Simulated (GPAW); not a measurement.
Set up this calculation in GPAW 26.7.0, as an ASE script.

* Task: equation of state
* Functional: PBE
* Potentials or basis: GPAW PAW data sets (gpaw-data 1.2.1)
* Cutoff: 800 eV
* Basis: pw
* k mesh: 8 × 8 × 8
* Occupations: fermi-dirac, width 0.05 eV
* Spin: no spin polarisation
* Maxiter: 150
* Eos scales: [0.94, 0.96, 0.98, 1.0, 1.02, 1.04, 1.06]

Crystal: TlF.

```
Tl F
1.0
     0.00000    2.74750    3.04000
     2.59000    0.00000    3.04000
     2.59000    2.74750    0.00000
Tl F
1 1
Direct
  0.00000 0.00000 0.00000
  0.50000 0.50000 0.50000
```

The input as run:

run.py

```python
from ase import Atoms
from ase.eos import EquationOfState
from ase.io import Trajectory
from ase.units import GPa
from gpaw import GPAW, PW

atoms = Atoms(['Tl', 'F'],
              cell=[[0.0, 2.7475, 3.04],
                    [2.59, 0.0, 3.04],
                    [2.59, 2.7475, 0.0]],
              scaled_positions=[[0.0, 0.0, 0.0],
                                [0.5, 0.5, 0.5]],
              pbc=True)

traj = Trajectory('eos.traj', 'w')
volumes, energies = [], []
for x in [0.94, 0.96, 0.98, 1.0, 1.02, 1.04, 1.06]:
    a = atoms.copy()
    a.set_cell(atoms.cell * x**(1 / 3), scale_atoms=True)
    calc = GPAW(mode=PW(800),
                xc='PBE',
                kpts={'size': (8, 8, 8), 'gamma': True},
                occupations={'name': 'fermi-dirac', 'width': 0.05},
                nbands=19,
                convergence={'density': 1e-05, 'energy': 1e-05},
                maxiter=150,
                txt=f'eos-{x:.2f}.txt')
    a.calc = calc
    energies.append(a.get_potential_energy(force_consistent=True))
    volumes.append(a.get_volume())
    p = -a.get_stress()[:3].mean() / GPa
    calc.write(f'eos-{x:.2f}.gpw')
    traj.write(a)
    print(f'{x:.2f} {volumes[-1]:10.4f} A^3 {energies[-1]:14.6f} eV {p:9.3f} GPa', flush=True)

v0, e0, B = EquationOfState(volumes, energies, eos='birchmurnaghan').fit()
print(f'V0 = {v0:.4f} A^3, E0 = {e0:.6f} eV, B0 = {B / GPa:.2f} GPa')
```

Potentials or basis: GPAW PAW data sets (gpaw-data 1.2.1), pw.

The run is started by

```console
$ OMP_NUM_THREADS=1 python run.py
```

It gave:

The equilibrium volume is 23.89 Å³/atom (rough: see the caveat) and the bulk modulus at fixed shape and positions is 29 GPa (rough).

Caveat: the minimum lies near or beyond the end of the volumes run; the cell was scaled at fixed shape and fractional positions, which overstates the stiffness of a crystal with free parameters, most of all of layers and chains.

It took 10 min on 1 thread of Arm Neoverse V1 (shared host), peak memory 0.67 GiB.
